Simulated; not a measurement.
TmSb, 2 atoms in the cell. Symmetry: Fm-3m, No. 225, cubic system. Conventional cell: a = 6.105 Å, b = 6.105 Å, c = 6.105 Å, α = 90.00°, β = 90.00°, γ = 90.00°. Tm (site symmetry m-3m) is surrounded by 6 Sb at 3.05 Å. Sb (site symmetry m-3m) is surrounded by 6 Tm at 3.05 Å. 

```yaml
Program: an electronic-structure code
Task: relaxation of cell and atoms
Functional: RPBE
Dispersion: D4
Potentials_or_basis: all-electron LAPW, scalar-relativistic
Basis_error_allowed: 0.001 eV/atom
k_mesh: 8 × 8 × 8
Occupations: fermi-dirac, width 0.05 eV
Spin: collinear spin, ferromagnetic start
Starting_moments: "[2.0, 0.0] μB"
```

Potentials or basis: all-electron LAPW, scalar-relativistic.

Command:

```console
$ dft run input.yaml --threads 2 --pin off --max-ram 6144MiB --backend cpu --events-out ev --progress --plain --runs-dir out
```

Hardware: 2 threads of Arm Neoverse V1 (shared host).

Task: How long does it take, and how much memory?

Result: It took 89 s on 2 threads of Arm Neoverse V1 (shared host), peak memory 0.52 GiB. Counts: scf iterations 55, plane waves 459, k points 29, bands 39, ion steps 4.
